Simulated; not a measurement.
The system is TiSe.

```xyz
4
Lattice="3.5590 0.0000 0.0000 -1.7795 3.0822 0.0000 0.0000 0.0000 6.2200" Properties=species:S:1:pos:R:3 pbc="T T T"
Se    1.7795    1.0274    4.6650
Se    0.0000    2.0548    1.5550
Ti    0.0000    0.0000    3.1100
Ti    0.0000    0.0000    0.0000
```

| Property | Result |
| --- | --- |
| Program | unnamed code |
| Task | relaxation of cell and atoms |
| Functional | PBE |
| Dispersion | D4 |
| Potentials or basis | built-in PAW |
| Cutoff | 420 eV (not typed: the program's choice for these potentials) |
| k mesh | 9 × 9 × 5 |
| Occupations | fermi-dirac, width 0.05 eV |
| Spin | no spin polarisation |

At the start: volume 17.06 Å³/atom.

**Question.** How do energy, volume and symmetry change on relaxing?

**Answer.** It ends after 8 steps and the volume is 16.76 Å³/atom (-1.8 %); space group P6_3/mmc (No. 194, to 0.05 Å).

Step by step:
```
step  energy change (eV)  largest force (eV/Å)  volume (Å³)
   1              0.0000                0.0000        68.23
   2             -0.1713                0.0000        68.42
   3             -0.2333                0.0000        66.67
   4             -0.2377                0.0000        67.12
   5             -0.2380                0.0000        67.02
   6             -0.2386                0.0000        67.02
   7             -0.2386                0.0000        67.04
   8             -0.2386                0.0000        67.04
```

Final structure:
```xyz
4
Lattice="3.3808 0.0000 0.0000 -1.6904 2.9279 0.0000 0.0000 0.0000 6.7722" Properties=species:S:1:pos:R:3 pbc="T T T"
Se    1.6904    0.9760    5.0792
Se    0.0000    1.9519    1.6931
Ti    0.0000    0.0000    3.3861
Ti    0.0000    0.0000    0.0000
```

Caveat: the plane-wave basis is chosen anew once the cell has moved, so the energies of steps on either side of that aren't comparable; pairwise dispersion overbinds metals, which lowers pressure and volume.

Run time: a run of the PBE+D4 cell relaxation behind this (4 atoms in its input) took 29 s on one thread of Intel Xeon at 2.3 GHz, with a peak memory of 0.42 GiB. The command was `dft run input.yaml --threads 1 --pin off --max-ram 3584MiB --backend cpu --events-out ev --progress --plain --runs-dir out`. The host was shared with other jobs. The program was a development build.
